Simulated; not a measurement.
The system is NaBi.

```
Bi Na
1.0
     3.40520    0.00000    0.00000
     0.00000    3.40520    0.00000
     0.00000    0.00000    4.86714
Bi Na
1 1
Direct
  0.00000 0.00000 0.00000
  0.50000 0.50000 0.50000
```

The cell is a database's computed one.

Base run:

```yaml
Program: an electronic-structure code
Functional: PBEsol
Potentials_or_basis: built-in PAW
Cutoff: "420 eV (not typed: the program's choice for these potentials)"
k_mesh: 8 × 8 × 6
Occupations: fermi-dirac, width 0.05 eV
Spin: no spin polarisation
```

Its results: band gap on the k mesh none (metal or under the smearing width); pressure -0.6 GPa.

Q: The run is repeated on the same cell with these changes: functional from PBEsol to LDA. What comes out?

A: Band gap on the k mesh none (metal or under the smearing width); pressure -2.0 GPa.

LDA binds more tightly than PBEsol, so the same cell stands under less pressure.

Caveats: spin-orbit coupling is left out, which moves the levels of the heavy elements; the PAW data sets come from PBE, with cores solved anew for the run's functional, which leaves a small shift of forces and pressure.

Wall time of the runs with 2 atoms in the input: PBEsol band structure, 3.1 s; LDA band structure, 3.8 s. They ran on 2 threads of Arm Neoverse V1. This isn't a like-for-like benchmark. The hosts were shared, so the times are rough. The program was a development build.
